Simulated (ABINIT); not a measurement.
Crystal: NbRu.

```
Ru Nb
1.0
     3.18400    0.00000    0.00000
     0.00000    3.18400    0.00000
     0.00000    0.00000    3.18400
Ru Nb
1 1
Direct
  0.50000 0.50000 0.50000
  0.00000 0.00000 0.00000
```

Base run:

| Quantity | Value |
| --- | --- |
| Program | ABINIT 10.8.3 (patched build) |
| Functional | SCAN |
| Potentials or basis | JTH PAW PBE v2.0 |
| Cutoff | 517 eV |
| k mesh | 8 × 8 × 8 |
| Occupations | fermi-dirac, width 0.05 eV |
| Spin | no spin polarisation |

Its results: band gap on the k mesh none (metal or under the smearing width); pressure -7.4 GPa.

Question: The run is repeated on the same cell with these changes: functional from SCAN to r2SCAN. What comes out?

Answer: Band gap on the k mesh none (metal or under the smearing width); pressure -5.1 GPa.

Caveats: the PAW data sets were made with another functional, which shifts forces and pressure a little.

Wall time of the runs with 2 atoms in the input: r2SCAN band structure, 1.8 min; SCAN band structure, 1.9 min. They ran on one thread of Arm Neoverse V1. Launch command: `abinit run.abi > log 2>&1`. This isn't a like-for-like benchmark. The hosts were shared, so the times are rough.
